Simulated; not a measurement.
NiPt3:

```
Pt Ni
1.0
     3.85504    0.00000    0.00000
     0.00000    3.85504    0.00000
     0.00000    0.00000    3.85504
Pt Ni
3 1
Direct
  0.50000 0.50000 0.00000
  0.50000 0.00000 0.50000
  0.00000 0.50000 0.50000
  0.00000 0.00000 0.00000
```

The cell comes from a database or a generator and needn't be the stable form of this composition.

Base run:

* Program: an electronic-structure code
* Functional: PBEsol
* Potentials or basis: all-electron LAPW, scalar-relativistic
* Cutoff: 261 eV (chosen from the basis error)
* Basis error allowed: 0.002 eV/atom
* k mesh: 7 × 7 × 7
* Occupations: fermi-dirac, width 0.05 eV
* Spin: collinear spin, ferromagnetic start
* Starting moments: [0.0, 0.0, 0.0, 1.0] μB

Its results: pressure -6.2 GPa; net moment 0.90 μB per cell; site moments Pt +0.10; Ni +0.62 μB.

**Question.** The run is repeated on the same cell with these changes: functional from PBEsol to LDA. What comes out?

**Answer.** Pressure -12.0 GPa; net moment 0.83 μB per cell; site moments Pt +0.09; Ni +0.57 μB.

LDA binds more tightly than PBEsol, so the same cell stands under less pressure.

Wall times with 4 atoms in the input: LDA band structure, 36 s; PBEsol band structure, 36 s. They ran on 4 threads of Arm Neoverse V2. The times give a sense of scale, and aren't a controlled comparison. The hosts were shared with other jobs. The program was a development build.
